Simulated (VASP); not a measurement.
YbAl3:

```
CELL_PARAMETERS angstrom
4.29210 0.00000 0.00000
0.00000 4.29210 0.00000
0.00000 0.00000 4.29210
ATOMIC_POSITIONS crystal
Yb 0.00000 0.00000 0.00000
Al 0.50000 0.00000 0.50000
Al 0.50000 0.50000 0.00000
Al 0.00000 0.50000 0.50000
```

The cell comes from a database or a generator and needn't be the stable form of this composition.

* Program: VASP 6.6.1
* Task: relaxation of cell and atoms
* Functional: LDA
* Potentials or basis: VASP PAW PBE potentials, release 64 (Yb, Al)
* Cutoff: 600 eV
* k mesh: 6 × 6 × 6
* Occupations: fermi-dirac, width 0.05 eV
* Spin: collinear spin, ferromagnetic start
* Starting moments: [1.0, 0.0, 0.0, 0.0] μB

At the start: pressure -6.6 GPa; volume 19.77 Å³/atom.

Task: Where does the relaxation end?

Result: Over 20 steps the energy falls by 45.7 meV/atom and the volume is 17.80 Å³/atom (-10.0 %); space group Pm-3m (No. 221, to 0.05 Å); moment 0.00 μB per cell.

The path:
```tsv
step	energy change (eV)	largest force (eV/Å)	pressure (GPa)	volume (Å³)
1	0.0000	0.0000	-6.63	79.07
2	-0.1786	0.0000	0.86	70.07
3	-0.1826	0.0000	0.23	70.89
4	-0.1828	0.0000	0.18	71.14
5	-0.1804	0.0000	-0.74	71.99
6	-0.1828	0.0000	0.06	71.30
7	-0.1825	0.0000	0.68	71.45
8	-0.1817	0.0000	-0.51	71.72
9	-0.1819	0.0000	-0.53	71.68
10	-0.1823	0.0000	-0.29	71.56
11	-0.1823	0.0000	-0.42	71.55
12	-0.1824	0.0000	-0.49	71.53
13	-0.1825	0.0000	-0.46	71.48
14	-0.1827	0.0000	-0.28	71.38
15	-0.1828	0.0000	0.53	71.19
16	-0.1828	0.0000	-0.08	71.31
17	-0.1828	0.0000	-0.30	71.29
18	-0.1828	0.0000	-0.22	71.24
19	-0.1828	0.0000	-0.16	71.21
20	-0.1828	0.0000	0.00	71.20
```

Final structure:
```yaml
crystal:
  lattice:
    - [4.14467, 0.00000, 0.00000]
    - [0.00000, 4.14467, 0.00000]
    - [0.00000, 0.00000, 4.14467]
  atoms:
    - { symbol: Yb, position: [0.00000, 0.00000, 0.00000] }
    - { symbol: Al, position: [0.50000, 0.00000, 0.50000] }
    - { symbol: Al, position: [0.50000, 0.50000, 0.00000] }
    - { symbol: Al, position: [0.00000, 0.50000, 0.50000] }
```

Caveat: the PAW data sets were made with another functional, which shifts forces and pressure a little; without U or exact exchange the f levels are misplaced, which can close gaps and shift moments and volumes.

Run time: the LDA cell relaxation behind this (4 atoms in its input) took 19 min (wall time) on one MPI rank of Intel Xeon Platinum 8488C (Sapphire Rapids). The command was `mpirun -np 1 vasp_std > vasp.out`. The host was shared with other jobs.
